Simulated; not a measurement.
**SrC2: how the k-point mesh moves the results**

Computed with DFT PBE, scalar-relativistic, plane waves, PAW.

```cif
data_structure
_symmetry_space_group_name_H-M 'P 1'
_symmetry_Int_Tables_number 1
_cell_length_a 4.4619
_cell_length_b 4.4619
_cell_length_c 4.4619
_cell_angle_alpha 125.090
_cell_angle_beta 125.090
_cell_angle_gamma 81.389
_cell_volume 57.27
loop_
_atom_site_label
_atom_site_type_symbol
_atom_site_fract_x
_atom_site_fract_y
_atom_site_fract_z
_atom_site_occupancy
Sr1 Sr 0.00000 0.00000 0.00000 1
C1 C 0.41200 0.41200 0.00000 1
C2 C 0.58800 0.58800 0.00000 1
```

```
plane-wave cutoff : 420 eV
occupation rule   : Gaussian smearing, 0.02 eV
spin treatment    : unpolarised
```

The atoms are held and the k-point mesh is swept. Energies are extrapolated to zero smearing and count from the reference run, 14×14×14. The cell isn't necessarily relaxed at this level. The meshes are Γ-centred. Pressure is positive in compression.

(1) Tried: 1×1×1, 2×2×2, 4×4×4, 6×6×6, 8×8×8, 10×10×10, 12×12×12, 14×14×14. From which k-point mesh on does the energy per atom stay within 100, 10 and 1 meV of the reference?

Results:

(1) 2×2×2 for 100 meV, 4×4×4 for 10 meV, 4×4×4 for 1 meV. The reference itself isn't shown to be converged. At 4×4×4, where the energy is within 10 meV, force components already agree to within 0.003 eV/Å, where the largest force is 6.554 eV/Å.

```tsv
mesh	ΔE (meV/atom)	P (GPa)	largest change of a force component (eV/Å)	gap on mesh (eV)	irreducible points
1×1×1	665	16.54	3.598	4.152	1
2×2×2	33.7	7.73	0.204	1.906	4
4×4×4	0.07	7.05	0.003	1.942	13
6×6×6	-0.02	7.05	0.000	1.942	30
8×8×8	0.01	7.05	0.000	1.925	59
10×10×10	0.00	7.05	0.000	1.922	102
12×12×12	0.00	7.05	0.000	1.925	163
14×14×14	0.00	7.05	0.000	1.928	244
```

Timing: 8 timed runs behind this (PBE single point; inputs of 3 atoms) took 0.39 to 4 s of wall time each (median 1.1 s), on 2 threads (processor not recorded). The program was a development build.
